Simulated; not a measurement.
The system is CSO.

```
CELL_PARAMETERS angstrom
3.29399 1.90179 2.02352
-3.29399 1.90179 2.02352
0.00000 -3.80357 2.02352
ATOMIC_POSITIONS crystal
S 0.54100 0.54100 0.54100
O 0.99149 0.99149 0.99149
C 0.79770 0.79770 0.79770
```

The cell comes from a database or a generator and needn't be the stable form of this composition.

* Program: an electronic-structure code
* Task: relaxation of cell and atoms
* Functional: PBEsol
* Dispersion: D3(BJ)
* Potentials or basis: built-in PAW
* Cutoff: 420 eV (not typed: the program's choice for these potentials)
* k mesh: 7 × 7 × 7
* Occupations: fermi-dirac, width 0.05 eV
* Spin: no spin polarisation

At the start: volume 25.35 Å³/atom.

Task: Where does the relaxation end?

Result: It ends after 13 steps and the volume is 20.19 Å³/atom (-20.4 %); space group R3m (No. 160, to 0.05 Å).

The path:
| step | energy change (eV) | largest force (eV/Å) | volume (Å³) |
| --- | --- | --- | --- |
| 1 | 0.0000 | 1.0547 | 76.06 |
| 2 | -0.0199 | 0.2991 | 72.78 |
| 3 | -0.0404 | 0.4410 | 66.59 |
| 4 | -0.0448 | 0.1805 | 65.38 |
| 5 | -0.0473 | 0.0517 | 64.56 |
| 6 | -0.0481 | 0.0011 | 64.18 |
| 7 | -0.0388 | 0.0034 | 64.18 |
| 8 | -0.0489 | 0.1218 | 59.44 |
| 9 | -0.0467 | 0.0215 | 61.36 |
| 10 | -0.0469 | 0.0094 | 61.27 |
| 11 | -0.0423 | 0.0105 | 61.27 |
| 12 | -0.0440 | 0.0008 | 60.57 |
| 13 | -0.0427 | 0.0005 | 60.57 |

Final structure:
```
S O C
1.0
     3.01057    1.73815    1.92917
    -3.01057    1.73815    1.92917
     0.00000   -3.47630    1.92917
S O C
1 1 1
Direct
  0.52967 0.52967 0.52967
  0.00104 0.00104 0.00104
  0.79950 0.79950 0.79950
```

Caveat: the volume moved by over 15 %; the plane-wave basis is chosen anew once the cell has moved, so the energies of steps on either side of that aren't comparable; the pressure holds a Pulay correction of +0.3 GPa for the finite cutoff; the PAW data sets come from PBE, with cores solved anew for the run's functional, which leaves a small shift of forces and pressure.

The PBEsol+D3(BJ) cell relaxation behind this (3 atoms in its input) needed 27 s of wall time on 2 threads of Arm Neoverse V2, with a peak memory of 0.39 GiB. Command: `dft run input.yaml --threads 2 --pin off --max-ram 5632MiB --backend cpu --events-out ev --progress --plain --runs-dir out`. The host was shared, and the program was a development build.
